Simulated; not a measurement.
# CeH2 (Fm-3m): reference runs

Aim: a first look at CeH2 with PBE, on the cell as given and on a disturbed one, then over a range of volumes.

All numbers are computed with an electronic-structure code; they aren't measurements. Logs are shortened: lines on timing, memory, paths and dates and some standing lists are left out, and cuts for length are marked.

## Step 1: The crystal as given

It takes space group Fm-3m (No. 225, cubic). Conventional cell: a = 5.590 Å, b = 5.590 Å, c = 5.590 Å, α = 90.00°, β = 90.00°, γ = 90.00°. Around Ce (site symmetry m-3m) lie 8 H at 2.42 Å. H (site symmetry -43m) has 4 Ce at 2.42 Å as nearest neighbours.

## Step 2: Single point, PBE, collinear spin, ferromagnetic start

The input, input.yaml:

```yaml
crystal:
  lattice:
    - [0.0, 2.795, 2.795]
    - [2.795, 0.0, 2.795]
    - [2.795, 2.795, 0.0]
  atoms:
    - { symbol: Ce, position: [0.0, 0.0, 0.0], spin: 1.0 }
    - { symbol: H, position: [0.75, 0.75, 0.75] }
    - { symbol: H, position: [0.25, 0.25, 0.25] }
hamiltonian:
  xc: pbe
  pseudopotentials: { kind: paw }
magnetization:
  spin_polarized: true
kpoints:
  mp_grid: { grid: [8, 8, 8] }
scf:
  occupations: { method: fermi_dirac, width: 0.05 }
output:
  forces: true
  stress: true
  eigenvalues: true
  write_density: true
  write_potential: true
  elf: true
  volumetric_format: npy
```

Potentials or basis: built-in PAW.

Started as:

```console
> dft run input.yaml --threads 2 --pin off --max-ram 5120MiB --backend cpu --events-out ev --progress --plain --runs-dir out
```

The log of the run:

```text
Warning: RAYON_NUM_THREADS=2 ignored (pool sized by the plan → 2); use --threads N
band count auto-derived: 17 (N_el = 14.0; filled up to band 7; 12 by the electrons, moments and atoms)
Engine: dft, x86_64-unknown-linux-gnu
Pseudopotentials: kind: paw
Pseudopotential: Ce, paw, valence charge 12, recommended cutoff 420 eV (normal), Ce.paw
Pseudopotential: H, paw, valence charge 1, recommended cutoff 420 eV (normal), H.paw
Functional definition: PBE
  parameter kappa = 0.804
  parameter beta = 0.06672455060314922
  exchange = pbe_x(kappa = kappa, mu = beta*pi^2/3)
  correlation = pbe_c(beta = beta)
Crystal: 3 atoms, lattice volume = 43.669 Å³
Basis set: ecut = 420 eV, 869 PW (Γ), exchange–correlation on 54×54×54 points (8 copies of the dense FFT grid, shifted against one another)
Bands: 17, of which v1, the nominal top of the filled ones, is band 7 counted from 1 (6 counted from 0)
Symmetry: 48 space group operations
Space group: Fm-3m (ITA 225), of the structure as read, at distance tolerance 3.5e-5 Å
Magnetic group: BNS 225.116 (UNI 1618), of the structure as read, at distance tolerance 3.5e-5 Å
k-points: 29 of 512
Non-local potential: Ce, projectors of the file, l = 0: 3, l = 1: 2, l = 2: 2, l = 3: 3
Non-local potential: H, projectors of the file, l = 0: 2, l = 1: 1
PAW form: soft (Blöchl's): semilocal exchange-correlation on the pseudo side does not see the compensation charge
PAW one-centre angular grid: Ce, 590 points (default); XC on 64 Gauss nodes
PAW one-centre angular grid: H, 110 points (default); XC on 64 Gauss nodes
Initial density: superposition of atomic densities (chi_scale 0.1, normalization cell, long waves kept (reshape's long-wave potential 0.00 eV rms))
Starting moments: Σ|m| = 1 μB on 1 of 3 sites
Initial wavefunctions: pseudopotential atomic-orbital guess
Functional: x = pbe(κ = 0.804, μ = 0.2195149727645171), c = pbe(β = 0.06672455060314922)
SCF iter   1: F=—  HF=-6610.839975 eV  |F-HF|=—  |Δ(HF+E_count)|=         —  Δρ=9.16e-2 (↑8.45e-2 ↓9.16e-2)  dr2=8.94e0  dr2_m=2.65e-1  M=0.526 μB ∫|m|=0.532 μB  β_m=0.30  ethr=3.10e-3  ⟨swp⟩=5.5  Hψ=4573  notcnv=0
Mixer restart at iter 1: flushing history
preconditioner: auto → Kerker (q_TF=auto, 2.257 Å⁻¹)  [metal: Δε(μ)=0.021 eV  Ē_g=12.384 eV  σ=0.050 eV  W_gap=0.11  n_scr=14 (ndim 8)  ℏωp=19.5 eV  f_vac=0.002  D(μ)=6.50/eV (n_scr^D=112)]
spin=Collinear: Kerker preconditioning applied to the charge; magnetization (m = ρ↑ − ρ↓) channel mixes plain (no charge-response kernel on spin).
SCF iter   2: F=—  HF=-6609.786636 eV  |F-HF|=—  |Δ(HF+E_count)|=    1.05e0  Δρ=6.29e-2 (↑5.59e-2 ↓6.29e-2)  dr2=3.83e0  dr2_m=1.33e-1  M=0.460 μB ∫|m|=0.470 μB  β_m=0.57  ethr=3.10e-3  ⟨swp⟩=3.7  Hψ=2850  notcnv=0  defer=7
SCF iter   3: F=—  HF=-6608.600187 eV  |F-HF|=—  |Δ(HF+E_count)|=    1.19e0  Δρ=2.08e-2 (↑2.08e-2 ↓1.37e-2)  dr2=7.79e-2  dr2_m=8.93e-2  M=0.682 μB ∫|m|=0.693 μB  β_m=0.75  ethr=3.10e-3  ⟨swp⟩=3.8  Hψ=2998  notcnv=0  defer=3
SCF iter   4: F=—  HF=-6608.738405 eV  |F-HF|=—  |Δ(HF+E_count)|=   1.38e-1  Δρ=1.17e-2 (↑1.17e-2 ↓5.25e-3)  dr2=3.69e-2  dr2_m=2.12e-2  M=0.760 μB ∫|m|=0.773 μB  β_m=0.87  ethr=5.56e-4  ⟨swp⟩=3.4  Hψ=2459  notcnv=0
SCF iter   5: F=—  HF=-6608.843576 eV  |F-HF|=—  |Δ(HF+E_count)|=   1.05e-1  Δρ=4.74e-3 (↑4.74e-3 ↓1.12e-3)  dr2=1.24e-2  dr2_m=2.42e-3  M=0.853 μB ∫|m|=0.869 μB  β_m=0.94  ethr=2.64e-4  ⟨swp⟩=2.9  Hψ=2318  notcnv=0
SCF iter   6: F=—  HF=-6608.866033 eV  |F-HF|=—  |Δ(HF+E_count)|=   2.25e-2  Δρ=1.60e-3 (↑1.60e-3 ↓8.33e-4)  dr2=1.65e-3  dr2_m=4.32e-4  M=0.915 μB ∫|m|=0.933 μB  β_m=0.97  ethr=8.88e-5  ⟨swp⟩=2.8  Hψ=2377  notcnv=0
SCF iter   7: F=—  HF=-6608.867389 eV  |F-HF|=—  |Δ(HF+E_count)|=   1.36e-3  Δρ=5.74e-4 (↑5.57e-4 ↓5.74e-4)  dr2=4.44e-5  dr2_m=1.20e-4  M=0.960 μB ∫|m|=0.981 μB  β_m=0.98  ethr=1.18e-5  ⟨swp⟩=2.1  Hψ=2040  notcnv=0
SCF iter   8: F=—  HF=-6608.867589 eV  |F-HF|=—  |Δ(HF+E_count)|=   2.00e-4  Δρ=1.80e-4 (↑9.20e-5 ↓1.80e-4)  dr2=7.44e-6  dr2_m=6.38e-6  M=0.970 μB ∫|m|=0.991 μB  β_m=0.99  ethr=3.17e-7  ⟨swp⟩=2.2  Hψ=1390  notcnv=0
SCF iter   9: F=—  HF=-6608.869174 eV  |F-HF|=—  |Δ(HF+E_count)|=   1.58e-3  Δρ=7.49e-5 (↑7.49e-5 ↓3.54e-5)  dr2=7.64e-7  dr2_m=1.09e-6  M=0.973 μB ∫|m|=0.994 μB  β_m=1.00  ethr=5.31e-8  ⟨swp⟩=2.0  Hψ=1559  notcnv=0
SCF iter  10: F=—  HF=-6608.869176 eV  |F-HF|=—  |Δ(HF+E_count)|=   1.63e-6  Δρ=2.41e-5 (↑2.41e-5 ↓1.19e-5)  dr2=9.41e-8  dr2_m=1.20e-7  M=0.974 μB ∫|m|=0.996 μB  β_m=1.00  ethr=5.46e-9  ⟨swp⟩=2.0  Hψ=1539  notcnv=0
SCF iter  11: F=—  HF=-6608.869176 eV  |F-HF|=—  |Δ(HF+E_count)|=   3.91e-7  Δρ=4.45e-6 (↑4.45e-6 ↓1.19e-6)  dr2=9.09e-9  dr2_m=2.27e-9  M=0.975 μB ∫|m|=0.997 μB  β_m=1.00  ethr=6.72e-10  ⟨swp⟩=2.0  Hψ=1550  notcnv=0
iter 12 did not close the SCF: its close was put off for a magnetic moment that had not settled (scf_convergence_deferred on its scf_iter line)
SCF iter  12: F=-6608.869176 eV  HF=-6608.869176 eV  |F-HF|=7.66e-8  |Δ(HF+E_count)|=   2.70e-8  Δρ=1.45e-5 (↑1.45e-5 ↓2.16e-6)  dr2=8.82e-8  dr2_m=2.33e-8  M=0.975 μB ∫|m|=0.997 μB  β_m=1.00  ethr=6.49e-11  ⟨swp⟩=5.6  Hψ=4926  notcnv=0
SCF iter  13: F=-6608.869176 eV  HF=-6608.869176 eV  |F-HF|=8.46e-10  |Δ(HF+E_count)|=   7.42e-9  Δρ=1.58e-6 (↑1.58e-6 ↓2.35e-7)  dr2=9.98e-10  dr2_m=2.76e-10  M=0.975 μB ∫|m|=0.997 μB  ethr=6.49e-11  ⟨swp⟩=4.8  Hψ=4258  notcnv=0
SCF 1 converged in 13 iterations: F = -6608.869176 eV  dr2 = 9.98e-10
Symmetry: 16 space group operations
k-points: 59 of 512
Initial density: read from a saved state, or passed on in memory by an earlier SCF of this step, an earlier step, the calling program or the single point that the run made first
Starting moments: Σ|m| = 1 μB on 1 of 3 sites; this step starts from the density that it was given
Initial wavefunctions: those read from a saved state, or passed on in memory by an earlier step or the calling program
iter 1 solved again at ethr=7.13e-12 eV; its pass at ethr=7.14e-6 eV (dr2=9.98e-10 eV) is discarded
SCF iter   1: F=—  HF=-6608.869176 eV  |F-HF|=—  |Δ(HF+E_count)|=         —  Δρ=1.58e-6 (↑1.58e-6 ↓2.35e-7)  dr2=9.98e-10  dr2_m=2.76e-10  M=0.975 μB ∫|m|=0.997 μB  ethr=7.13e-12  ⟨swp⟩=1.0  Hψ=12604  notcnv=0
preconditioner: auto → Kerker (q_TF=auto, 2.257 Å⁻¹)  [metal: Δε(μ)=0.004 eV  Ē_g=11.986 eV  σ=0.050 eV  W_gap=0.02  n_scr=14 (ndim 8)  ℏωp=19.5 eV  f_vac=0.003  D(μ)=10.22/eV (n_scr^D=180)]
spin=Collinear: Kerker preconditioning applied to the charge; magnetization (m = ρ↑ − ρ↓) channel mixes plain (no charge-response kernel on spin).
SCF iter   2: F=—  HF=-6608.874690 eV  |F-HF|=—  |Δ(HF+E_count)|=   5.51e-3  Δρ=4.77e-4 (↑4.60e-4 ↓4.77e-4)  dr2=1.99e-4  dr2_m=2.98e-5  M=0.988 μB ∫|m|=1.010 μB  ethr=7.14e-6  ⟨swp⟩=1.3  Hψ=11755  notcnv=0
SCF iter   3: F=—  HF=-6608.874754 eV  |F-HF|=—  |Δ(HF+E_count)|=   6.38e-5  Δρ=8.12e-5 (↑8.12e-5 ↓3.33e-5)  dr2=3.03e-6  dr2_m=3.80e-7  M=0.998 μB ∫|m|=1.020 μB  ethr=2.30e-6  ⟨swp⟩=1.3  Hψ=4658  notcnv=0
SCF iter   4: F=—  HF=-6608.874755 eV  |F-HF|=—  |Δ(HF+E_count)|=   1.30e-6  Δρ=1.05e-5 (↑1.05e-5 ↓5.15e-6)  dr2=7.29e-8  dr2_m=1.49e-8  M=1.001 μB ∫|m|=1.023 μB  ethr=7.14e-10  ⟨swp⟩=2.0  Hψ=5445  notcnv=0
SCF iter   5: F=-6608.874755 eV  HF=-6608.874755 eV  |F-HF|=1.60e-9  |Δ(HF+E_count)|=   2.91e-8  Δρ=2.20e-6 (↑2.20e-6 ↓6.59e-7)  dr2=2.13e-9  dr2_m=6.58e-10  M=1.001 μB ∫|m|=1.024 μB  ethr=7.14e-10  ⟨swp⟩=1.0  Hψ=4629  notcnv=0
SCF iter   6: F=-6608.874755 eV  HF=-6608.874755 eV  |F-HF|=1.61e-9  |Δ(HF+E_count)|=  3.55e-11  Δρ=2.19e-6 (↑2.19e-6 ↓6.91e-7)  dr2=2.12e-9  dr2_m=6.63e-10  M=1.001 μB ∫|m|=1.024 μB  ethr=1.52e-11  ⟨swp⟩=1.1  Hψ=5695  notcnv=0
SCF 2 converged in 6 iterations: F = -6608.874755 eV  dr2 = 2.12e-9
iter 1 solved again at ethr=1.54e-11 eV; its pass at ethr=3.10e-3 eV (dr2=2.15e-9 eV) is discarded
SCF iter   1: F=—  HF=-6608.874755 eV  |F-HF|=—  |Δ(HF+E_count)|=         —  Δρ=2.19e-6 (↑2.19e-6 ↓6.93e-7)  dr2=2.12e-9  dr2_m=6.64e-10  M=1.001 μB ∫|m|=1.024 μB  β_m=0.30  ethr=1.54e-11  ⟨swp⟩=1.0  Hψ=10144  notcnv=0
preconditioner: auto → Kerker (q_TF=auto, 2.257 Å⁻¹)  [metal: Δε(μ)=0.001 eV  Ē_g=11.681 eV  σ=0.050 eV  W_gap=0.00  n_scr=14 (ndim 8)  ℏωp=19.5 eV  f_vac=0.003  D(μ)=7.77/eV (n_scr^D=136)]
spin=Collinear: Kerker preconditioning applied to the charge; magnetization (m = ρ↑ − ρ↓) channel mixes plain (no charge-response kernel on spin).
SCF iter   2: F=-6608.874755 eV  HF=-6608.874755 eV  |F-HF|=3.34e-10  |Δ(HF+E_count)|=  6.37e-11  Δρ=1.01e-6 (↑1.01e-6 ↓4.00e-7)  dr2=5.86e-10  dr2_m=5.66e-11  M=1.001 μB ∫|m|=1.024 μB  ethr=1.51e-11  ⟨swp⟩=6.0  Hψ=7047  notcnv=0
SCF 3 converged in 2 iterations: F = -6608.874755 eV  dr2 = 5.86e-10
Symmetry: 24 space group operations
k-points: 35 of 512
iter 1 solved again at ethr=4.38e-11 eV; its pass at ethr=7.14e-6 eV (dr2=6.13e-9 eV) is discarded
SCF iter   1: F=—  HF=-6608.869176 eV  |F-HF|=—  |Δ(HF+E_count)|=         —  Δρ=1.58e-6 (↑1.58e-6 ↓2.35e-7)  dr2=9.97e-10  dr2_m=2.77e-10  M=0.975 μB ∫|m|=0.997 μB  ethr=4.38e-11  ⟨swp⟩=1.4  Hψ=12810  notcnv=0
spin=Collinear: Kerker preconditioning applied to the charge; magnetization (m = ρ↑ − ρ↓) channel mixes plain (no charge-response kernel on spin).
SCF iter   2: F=—  HF=-6608.869023 eV  |F-HF|=—  |Δ(HF+E_count)|=   1.53e-4  Δρ=2.76e-4 (↑2.76e-4 ↓7.55e-5)  dr2=1.80e-5  dr2_m=8.63e-6  M=0.980 μB ∫|m|=1.002 μB  ethr=7.14e-6  ⟨swp⟩=1.0  Hψ=6589  notcnv=0
SCF iter   3: F=—  HF=-6608.869211 eV  |F-HF|=—  |Δ(HF+E_count)|=   1.87e-4  Δρ=3.87e-5 (↑3.87e-5 ↓1.08e-5)  dr2=1.57e-7  dr2_m=1.35e-7  M=0.975 μB ∫|m|=0.997 μB  ethr=7.83e-7  ⟨swp⟩=1.2  Hψ=2679  notcnv=0
SCF iter   4: F=-6608.869242 eV  HF=-6608.869242 eV  |F-HF|=4.53e-10  |Δ(HF+E_count)|=   3.16e-5  Δρ=4.92e-6 (↑2.37e-6 ↓4.92e-6)  dr2=7.21e-9  dr2_m=2.66e-9  M=0.975 μB ∫|m|=0.997 μB  ethr=7.14e-10  ⟨swp⟩=1.7  Hψ=3204  notcnv=0
SCF 4 converged in 4 iterations: F = -6608.869242 eV  dr2 = 7.21e-9
an SCF from an earlier converged SCF that another search, or another magnetic order, replaced, along what its orbitals showed of its open shells (or to have them read), with 24 of the crystal's symmetry operations given up (35 k-points in place of 29), reached no lower state that the run goes on to. This is no proof of a minimum
SCF converged after 2 iterations
Magnetization: 1.0014 μB (7.5007 up, 6.4993 down)
Absolute magnetization: 1.0238 μB (∫|ρ↑−ρ↓|, with the PAW one-centre terms)
Spin contamination: 0.0043 ħ² per cell (⟨S²⟩ above its minimum at these occupations)
Per-site moments (μB) at R_I (Å): [(0.8150484907742378, 0.9984731639757213), (0.0027942164222853733, 0.9984731639757213), (0.0027942164222853486, 0.9984731639757213)]
Free energy (F): -6608.874755 eV
Harris-Foulkes:  -6608.874755 eV  (|F-HF|=3.34e-10)
Internal energy: -6608.813123 eV  (E = F + TS)
E sigma→0 (E₀):  -6608.843939 eV
Entropy (-TS):   -0.061632 eV (-20.544 meV/atom)
Fermi energy:    9.725530 eV
--- Per-component energies (eV) ---
  E_band       = -54.749889
  E_kinetic    = 394.784360
  E_local      = -486.251810  (includes V_loc(G=0)·N_el)
  E_nonlocal   = -37.122336
  E_hartree    = 154.651140
  E_xc         = -240.194562
  E_vxc        = -269.609780  (∫ρ·V_xc dr)
  E_paw        = -5480.129700  (= ΣΔE_a)
  E_vpaw       = 34.149429  (= ΣTr[D̂ρ^β])
  E_aug_tail   = -0.002384  (compensation charges beyond the density's cutoff)
  E_ewald      = -914.547830
  E_smearing   = -0.061632  (= −TS)
  E_closure    = -0.000000  (closes the sum)
  Σ components = -6608.874755   (vs F -6608.874755, Δ=0.00e0)
--- Forces (eV/Å), atoms counted from 1 ---
  atom   1  Ce     0.00000000     0.00000000    -0.00000000
  atom   2  H     -0.00000000    -0.00000000     0.00000000
  atom   3  H      0.00000000    -0.00000000    -0.00000000
  max |Σ_I F_I| component: 1.08e-19 eV/Å
--- Stress (GPa, compression-positive) ---
       -3.032521       0.000000      -0.000000
        0.000000      -3.059914      -0.000000
        0.000000       0.000000      -3.059914
  P = ⅓ Tr σ = -3.0508 GPa (-30.508 kbar)
--- Band table (eV; the first three rows and the last of 118) ---
  k-point 0 ↑: bands = ["-25.1631", "-7.5451", "-7.5451", "-7.5310", "3.1791", "7.2528", "9.7986", "9.9392", "9.9907", "9.9907", "10.2006", "10.2006", "10.6507", "10.6507", "10.6882", "11.5820", "12.9888"]
  k-point 1 ↑: bands = ["-25.1507", "-7.6774", "-7.5601", "-7.5503", "3.5020", "6.8549", "9.7955", "9.8705", "9.9548", "10.0014", "10.1095", "10.1768", "10.4616", "10.8912", "10.9299", "12.5908", "12.8590"]
  k-point 2 ↑: bands = ["-25.1205", "-7.9877", "-7.5960", "-7.5862", "4.1836", "6.3586", "9.7752", "9.7807", "9.8930", "10.0390", "10.0597", "10.1727", "10.3527", "11.0884", "11.1257", "12.9960", "13.0347"]
  k-point 58 ↓: bands = ["-24.6228", "-7.7884", "-7.7884", "-7.4728", "5.9464", "5.9464", "9.2729", "10.4093", "10.4093", "10.5104", "10.5411", "10.6825", "10.6825", "10.7098", "12.5477", "14.8557", "16.0294"]
```

Wall time 24 s (2 threads of AMD EPYC 7R43 (Zen 3), shared host); peak memory 0.54 GiB.

Results:

```
Free energy            : -6608.8748 eV
Pressure               : -3.1 GPa
Band gap on the k mesh : none (metal or under the smearing width)
Net moment             : 1.00 μB per cell
Absolute moment        : 1.02 μB per cell
Site moments           : Ce +0.82; H +0.00 μB
```

Caveat: the magnetic or orbital state may not be the lowest; spin-orbit coupling is left out, which moves the levels of the heavy elements; without U or exact exchange the f levels are misplaced, which can close gaps and shift moments and volumes. The state reached can hang on the start; a lower one may exist.

## Step 3: Single point, PBE, collinear spin, ferromagnetic start (atoms moved at random, drawn with an rms of 0.05 Å)

The input, input.yaml:

```yaml
crystal:
  lattice:
    - [0.0, 2.795, 2.795]
    - [2.795, 0.0, 2.795]
    - [2.795, 2.795, 0.0]
  atoms:
    - { symbol: Ce, position: [0.006167, 0.005273, -0.005101], spin: 1.0 }
    - { symbol: H, position: [0.752949, 0.754647, 0.74643] }
    - { symbol: H, position: [0.250865, 0.254561, 0.264717] }
hamiltonian:
  xc: pbe
  pseudopotentials: { kind: paw }
magnetization:
  spin_polarized: true
kpoints:
  mp_grid: { grid: [8, 8, 8] }
scf:
  occupations: { method: fermi_dirac, width: 0.05 }
output:
  forces: true
  stress: true
  eigenvalues: true
```

Potentials or basis: built-in PAW.

Started as:

```console
> dft run input.yaml --threads 2 --pin off --max-ram 5120MiB --backend cpu --events-out ev --progress --plain --runs-dir out
```

Wall time 3.9 min (2 threads of AMD EPYC 7R43 (Zen 3), shared host); peak memory 1.3 GiB.

It converged, with:

```
Free energy            : -6608.8679 eV
Pressure               : -3.0 GPa
Band gap on the k mesh : none (metal or under the smearing width)
Net moment             : 1.00 μB per cell
Absolute moment        : 1.02 μB per cell
Site moments           : Ce +0.81; H +0.00 μB
```

Stress tensor (GPa, compression positive):
```
-3.00  0.11 -0.46
 0.11 -3.02 -0.52
-0.46 -0.52 -3.01
```

Levels at points of the mesh, in eV from the Fermi level:
Spin up:
```
              k point  band 6  band 7  band 8  band 9  band 10  band 11
   (0.00, 0.00, 0.00)   -2.48    0.07    0.21    0.26     0.27     0.47
  (0.00, 0.00, -0.50)   -2.80    0.00    0.08    0.12     0.39     0.45
  (0.00, -0.50, 0.00)   -2.78    0.00    0.07    0.12     0.39     0.45
 (0.00, -0.50, -0.50)   -2.78   -1.69   -0.03    0.17     0.17     0.47
  (-0.50, 0.00, 0.00)   -2.77    0.00    0.08    0.12     0.39     0.45
 (-0.50, 0.00, -0.50)   -2.78   -1.71   -0.03    0.18     0.19     0.26
 (-0.50, -0.50, 0.00)   -2.78   -1.72   -0.03    0.18     0.19     0.26
(-0.50, -0.50, -0.50)   -2.75    0.00    0.08    0.12     0.39     0.45
```
Spin down:
```tsv
k point	band 2	band 3	band 4	band 5	band 6	band 7	band 8	band 9	band 10	band 11
(0.00, 0.00, 0.00)	-16.93	-16.93	-16.91	-6.44	-2.43	0.67	0.67	0.72	0.96	0.96
(0.00, 0.00, -0.50)	-17.81	-17.03	-17.02	-5.18	-2.72	0.56	0.65	0.78	0.92	0.92
(0.00, -0.50, 0.00)	-17.80	-17.03	-17.02	-5.23	-2.70	0.57	0.65	0.78	0.92	0.94
(0.00, -0.50, -0.50)	-17.77	-17.20	-17.20	-4.82	-2.70	-1.46	0.67	0.68	0.82	0.88
(-0.50, 0.00, 0.00)	-17.80	-17.03	-17.02	-5.24	-2.70	0.56	0.66	0.78	0.92	0.94
(-0.50, 0.00, -0.50)	-17.79	-17.21	-17.19	-4.78	-2.70	-1.43	0.69	0.70	0.82	0.88
(-0.50, -0.50, 0.00)	-17.80	-17.21	-17.19	-4.78	-2.70	-1.43	0.69	0.70	0.82	0.88
(-0.50, -0.50, -0.50)	-17.79	-17.03	-17.02	-5.28	-2.68	0.56	0.66	0.78	0.92	0.95
```

Caveat: the magnetic or orbital state may not be the lowest; spin-orbit coupling is left out, which moves the levels of the heavy elements; without U or exact exchange the f levels are misplaced, which can close gaps and shift moments and volumes. The state reached can hang on the start; a lower one may exist.

## Step 4: Single point, PBE, collinear spin, ferromagnetic start, 13.68 Å³/atom (volume scaled by 0.94)

The input, input.yaml:

```yaml
crystal:
  lattice:
    - [0.0, 2.7379431739, 2.7379431739]
    - [2.7379431739, 0.0, 2.7379431739]
    - [2.7379431739, 2.7379431739, 0.0]
  atoms:
    - { symbol: Ce, position: [0.0, 0.0, 0.0], spin: 1.0 }
    - { symbol: H, position: [0.75, 0.75, 0.75] }
    - { symbol: H, position: [0.25, 0.25, 0.25] }
hamiltonian:
  xc: pbe
  pseudopotentials: { kind: paw }
magnetization:
  spin_polarized: true
kpoints:
  mp_grid: { grid: [8, 8, 8] }
scf:
  occupations: { method: fermi_dirac, width: 0.05 }
output:
  forces: true
  stress: true
  eigenvalues: true
```

Started as:

```console
> dft run input.yaml --threads 2 --pin off --max-ram 5120MiB --backend cpu --events-out ev --progress --plain --runs-dir out
```

Run time: 19 s. Hardware: 2 threads of AMD EPYC 7R43 (Zen 3), shared host; peak memory 0.53 GiB.

Results (log left out):

```
Free energy            : -6608.9008 eV
Pressure               : 0.0 GPa
Band gap on the k mesh : none (metal or under the smearing width)
Net moment             : 0.85 μB per cell
Absolute moment        : 0.87 μB per cell
Site moments           : Ce +0.71; H +0.00 μB
```

Caveat: the magnetic or orbital state may not be the lowest; spin-orbit coupling is left out, which moves the levels of the heavy elements; without U or exact exchange the f levels are misplaced, which can close gaps and shift moments and volumes.

## Step 5: Single point, PBE, collinear spin, ferromagnetic start, 13.97 Å³/atom (volume scaled by 0.96)

input.yaml, as its differences from that of step 4:

```diff
@@ -2,5 +2,5 @@
   lattice:
-    - [0.0, 2.7379431739, 2.7379431739]
-    - [2.7379431739, 0.0, 2.7379431739]
-    - [2.7379431739, 2.7379431739, 0.0]
+    - [0.0, 2.7572250991, 2.7572250991]
+    - [2.7572250991, 0.0, 2.7572250991]
+    - [2.7572250991, 2.7572250991, 0.0]
   atoms:
@@ -22 +22,5 @@
   eigenvalues: true
+  write_density: true
+  write_potential: true
+  elf: true
+  volumetric_format: npy
```

Started as:

```console
> dft run input.yaml --threads 2 --pin off --max-ram 5120MiB --backend cpu --events-out ev --progress --plain --runs-dir out
```

It took 21 s on 2 threads of AMD EPYC 7R43 (Zen 3), shared host; peak memory 0.54 GiB.

Results (log left out):

- Free energy: -6608.8978 eV
- Pressure: -1.1 GPa
- Band gap on the k mesh: none (metal or under the smearing width)
- Net moment: 0.90 μB per cell
- Absolute moment: 0.92 μB per cell
- Site moments: Ce +0.74; H +0.00 μB

Caveat: the magnetic or orbital state may not be the lowest; spin-orbit coupling is left out, which moves the levels of the heavy elements; without U or exact exchange the f levels are misplaced, which can close gaps and shift moments and volumes.

[end of part 1 of 2]
